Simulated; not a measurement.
The system is Pd.

```
CELL_PARAMETERS angstrom
2.78367 0.00000 0.00000
-1.39183 2.41072 0.00000
0.00000 0.00000 4.62889
ATOMIC_POSITIONS crystal
Pd 0.33333 0.66667 0.25000
Pd 0.66667 0.33333 0.75000
```

This isn't the form of Pd at room conditions, which is fcc.

Base run:

* Program: an electronic-structure code
* Functional: PBEsol
* Potentials or basis: all-electron LAPW, inner shells corrected to Dirac's equation
* Cutoff: 260 eV
* Density cutoff: 1039 eV
* Basis error allowed: 0.001 eV/atom
* k mesh: 11 × 11 × 6
* Occupations: fermi-dirac, width 0.05 eV
* Spin: no spin polarisation

Its results: pressure -10.4 GPa.

The run is repeated on the same cell with these changes: functional from PBEsol to r2SCAN; potentials or basis from all-electron LAPW, inner shells corrected to Dirac's equation to all-electron LAPW, scalar-relativistic. What comes out?

Pressure -5.6 GPa.

Not every run made on this cell is shown here.

Timing: of two timed runs behind this (inputs of 2 atoms), the shorter took 52 s of wall time and the longer 58 s, on one thread of Arm Neoverse N1 or Intel Xeon at 2.5 GHz (Skylake/Cascade Lake). The hosts were shared with other jobs. The program was a development build.
